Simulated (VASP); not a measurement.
Input of a VASP 6.6.1 run:

INCAR

```
SYSTEM = TiSe2
PREC = Accurate ; ENCUT = 520
EDIFF = 1E-8 ; ISMEAR = 0
SIGMA = 0.05 ; LREAL = .False.
LASPH = .True. ; NELM = 100
ALGO = Normal ; ISIF = 2
LWAVE = .False. ; LCHARG = .False.
LEFG = .True.
```

File KPOINTS:

```
regular mesh
0
Gamma
  9 9 5
  0 0 0
```

The input POSCAR:

```
TiSe2
3.536
    1.000000000000      0.000000000000      0.000000000000
   -0.500000000000      0.866025403790      0.000000000000
    0.000000000000      0.000000000000      1.697963800905
Se Ti
2 1
Direct
    0.6666666667      0.3333333333      0.7448000000
    0.3333333333      0.6666666667      0.2552000000
    0.0000000000      0.0000000000      0.0000000000
```

Potentials or basis: VASP PAW LDA potentials, release 64 (Se, Ti_sv).

Launch:

```bash
$ cat potpaw_LDA.64/Se/POTCAR potpaw_LDA.64/Ti_sv/POTCAR > POTCAR
$ mpirun -np 1 vasp_std > vasp.out
```

Estimate the largest force.

0.248 eV/Å.

What does it give for the pressure?

-4.6 GPa.

Predict the band gap on the k mesh.

none (metal or under the smearing width).

Electric field gradients, principal values (V/Å²):
```tsv
atom	Vxx	Vyy	Vzz
1 Se	11.028	11.029	-22.056
2 Se	11.028	11.029	-22.056
3 Ti	12.521	12.524	-25.046
```

The VASP run behind this (3 atoms in its input) took 46 s on one MPI rank of Intel Xeon Platinum 8488C (Sapphire Rapids). The host was shared with other jobs, which can slow a run.
